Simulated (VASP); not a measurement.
# LiHF2 (R-3m) in VASP: a series of runs, part 2 of 2

VASP 6.6.1.

## (5) Relaxation of cell and atoms, rev-vdW-DF2

run.py reads:

```python
from ase.calculators.vasp import Vasp
from ase.io import read

atoms = read('POSCAR')
calc = Vasp(
    directory='calc',
    xc='rev-vdw-df2',
    pp='PBE',
    setups='materialsproject',
    prec='Accurate',
    encut=600,
    ediff=1e-06,
    ismear=-1,
    sigma=0.05,
    lreal=False,
    lasph=True,
    nelm=60,
    algo='Normal',
    isif=3,
    lwave=False,
    lcharg=False,
    ibrion=2,
    nsw=40,
    ediffg=-0.01,
    kpts=[11, 11, 11],
    gamma=True,
)
atoms.calc = calc

print('energy (eV):', atoms.get_potential_energy())
print('free energy (eV):', atoms.get_potential_energy(force_consistent=True))
print('forces (eV/A):')
print(atoms.get_forces())
print('stress (eV/A^3, Voigt):', atoms.get_stress())
print('Fermi level (eV):', calc.get_fermi_level())
print('cell (A, degrees):', atoms.cell.cellpar())
print('volume (A^3):', atoms.get_volume())
print('scaled positions:')
print(atoms.get_scaled_positions())
```

POSCAR reads:

```
LiHF2
1.0
    1.4669835874      0.8469633691      4.3666887241
   -1.4669835874      0.8469633691      4.3666887241
    0.0000000000     -1.6939267382      4.3666887241
F Li H
2 1 1
Direct
    0.5866981200      0.5866981200      0.5866981200
    0.4133018800      0.4133018800      0.4133018800
    0.0000000000      0.0000000000      0.0000000000
    0.5000000000      0.5000000000      0.5000000000
```

Potentials or basis: VASP PAW PBE potentials, release 64 (F, Li_sv, H).

Launch:

```
> python run.py
```

The program printed:

```text
<dir> UserWarning: vdW has been enabled, however no location for the vdw_kernel.bindat file has been specified. Set ASE_VASP_VDW environment variable to copy the vdW kernel.
  warnings.warn(
energy (eV): -14.22690924
free energy (eV): -14.22690924
forces (eV/A):
[[-0.         -0.          0.00345909]
 [ 0.          0.         -0.00345909]
 [-0.          0.          0.        ]
 [ 0.          0.          0.        ]]
stress (eV/A^3, Voigt): [ 8.75810121e-05  8.75810121e-05  5.57480985e-05  0.00000000e+00
 -0.00000000e+00  0.00000000e+00]
Fermi level (eV): -1.92434676
cell (A, degrees): [ 4.73814485  4.73814485  4.73814485 36.67343045 36.67343045 36.67343045]
volume (A^3): 33.9784746014913
scaled positions:
[[0.58665488 0.58665488 0.58665488]
 [0.41334512 0.41334512 0.41334512]
 [0.         0.         0.        ]
 [0.5        0.5        0.5       ]]
```

OUTCAR:

```text
ENCUT = 600.000000
   EDIFF = 1.00e-06
   EDIFFG = -1.00e-02
   GGA = MK
   PREC = Accurate
   IBRION = 2
   ISIF = 3
[... 852 lines left out ...]
  --------------------------------------------------------------------------------------
  -------------------------------------------------------------------------------------
  Total       -0.0029759     -0.0029759     -0.0018942      0.0000000      0.0000000      0.0000000
  in kB       -0.1403202     -0.1403202     -0.0893183      0.0000000      0.0000000      0.0000000
  external PRESSURE =      -0.1233196 kB  Pullay stress =       0.0000000 kB
[... 23 lines left out ...]
  energy  without entropy=      -14.2269092435  energy(sigma->0) =      -14.22690924

Total vdW correction in eV:      3.8100662

 reached required accuracy - stopping structural energy minimisation
```

INCAR:

```text
AGGAC = 0.000000
ENCUT = 600.000000
PARAM1 = 0.123400
PARAM2 = 0.711357
SIGMA = 0.050000
ZAB_VDW = -1.886700
EDIFF = 1.00e-06
EDIFFG = -1.00e-02
ALGO = Normal
GGA = MK
PREC = Accurate
IBRION = 2
ISIF = 3
ISMEAR = -1
NELM = 60
NSW = 40
LASPH = .TRUE.
LCHARG = .FALSE.
LUSE_VDW = .TRUE.
LWAVE = .FALSE.
LREAL = .FALSE.
```

Run time: 8.3 min. Hardware: 1 thread of Intel Xeon 6975P-C (Granite Rapids), shared host; peak memory 0.62 GiB.

What came out:

* Free energy: -14.2269 eV
* Relaxed volume: 8.49 Å³/atom
* Relaxed cell: a = 4.738 Å, b = 4.738 Å, c = 4.738 Å, α = 36.67°, β = 36.67°, γ = 36.67°
* Space group after relaxing (to 0.05 Å): R-3m (No. 166)
* Energy gained by relaxing: 2.9 meV/atom
* Ionic steps: 7
* Pressure after relaxing: 0.0 GPa
* Largest force after relaxing: 0.003 eV/Å
* Band gap on the k mesh: 8.13 eV, indirect (least direct gap 8.32 eV)

Forces on the atoms (eV/Å):
```
F    0.000  0.000  0.003
F    0.000  0.000 -0.003
Li   0.000  0.000  0.000
H    0.000  0.000  0.000
```

The path:
```tsv
step	energy change (eV)	largest force (eV/Å)	pressure (GPa)	volume (Å³)
1	0.0000	0.1885	2.92	32.55
2	-0.0044	0.3677	0.09	33.26
3	-0.0061	0.1813	1.10	33.01
4	-0.0099	0.0701	0.50	33.45
5	-0.0110	0.0235	0.06	33.84
6	-0.0112	0.0182	0.05	33.87
7	-0.0115	0.0035	-0.01	33.98
```

Final structure:
```
CELL_PARAMETERS angstrom
1.49062 0.86061 4.41445
-1.49062 0.86061 4.41445
0.00000 -1.72122 4.41445
ATOMIC_POSITIONS crystal
F 0.58665 0.58665 0.58665
F 0.41335 0.41335 0.41335
Li 0.00000 0.00000 0.00000
H 0.50000 0.50000 0.50000
```

Caveat: the cutoff is under 1.25 times the usual one of these potentials, so pressure, stress and relaxed cells hold a basis-set (Pulay) error; the PAW data sets were made with another functional, which shifts forces and pressure a little; an odd mesh through Γ misses points on the zone boundary, where band edges often lie.

## (6) Single point, PBEsol

INCAR reads:

```
PREC = Accurate
ENCUT = 500
EDIFF = 1E-6
ISMEAR = 0
SIGMA = 0.02
LREAL = False
LASPH = True
NELM = 100
ALGO = Normal
ISIF = 2
LWAVE = False
LCHARG = False
GGA = PS
NBANDS = 16
```

KPOINTS reads:

```
regular mesh
0
Gamma
  11 11 11
```

POSCAR is that of step 5.

Potentials or basis: VASP PAW PBE potentials, release 64 (F, Li, H).

Launch:

```
> cat potpaw_PBE.64/F/POTCAR potpaw_PBE.64/Li/POTCAR potpaw_PBE.64/H/POTCAR > POTCAR
> mpirun -np 1 vasp_std > vasp.out
```

It took 3.4 min on 1 thread of AMD EPYC 7R43 (Zen 3), shared host; peak memory 0.19 GiB.

The run converged. Its results:

- Free energy: -18.5802 eV
- Pressure: 1.9 GPa
- Largest force: 0.129 eV/Å
- Band gap on the k mesh: 8.27 eV, indirect (least direct gap 8.48 eV)

Forces on the atoms (eV/Å):
```
F    0.000  0.000  0.129
F    0.000  0.000 -0.129
Li   0.000  0.000  0.000
H    0.000  0.000  0.000
```

Stress tensor (GPa, compression positive):
```
1.37 0.00 0.00
0.00 1.37 0.00
0.00 0.00 2.86
```

Levels at points of the mesh, in eV from the valence-band top:
```csv
k point,band 6,band 7,band 8,band 9,band 10,band 11
"(0.00, 0.00, 0.00)",-0.29,-0.21,-0.21,8.27,13.05,17.08
```

Caveat: the PAW data sets were made with another functional, which shifts forces and pressure a little; an odd mesh through Γ misses points on the zone boundary, where band edges often lie.

## (7) The runs side by side

| task | level | potentials or basis | cell | cutoff (eV) | smearing | optimiser | gap on the mesh (eV) | pressure (GPa) | largest force (eV/Å) |
| --- | --- | --- | --- | --- | --- | --- | --- | --- | --- |
| single point | PBE | VASP PAW PBE potentials, release 54 (F, Li_sv, H) | as given | 520 | gaussian 0.05 eV | - | 8.44 | - | 0.12 |
| relaxation of cell and atoms | rev-vdW-DF2 | VASP PAW PBE potentials, release 64 (F, Li_sv, H) | relaxed | 600 | fermi-dirac 0.05 eV | vasp | 8.13 | 0.0 | - |
| single point | PBEsol | VASP PAW PBE potentials, release 64 (F, Li, H) | as given | 500 | gaussian 0.02 eV | - | 8.27 | 1.9 | 0.13 |

Alike in all rows: no spin polarisation; k mesh 11 × 11 × 11.

Caveats: an odd mesh through Γ misses points on the zone boundary, where band edges often lie; the cutoff is under 1.25 times the usual one of these potentials, so pressure, stress and relaxed cells hold a basis-set (Pulay) error (some runs); the PAW data sets were made with another functional, which shifts forces and pressure a little (some runs).

Absolute energies hang on the potentials; compare differences alone.
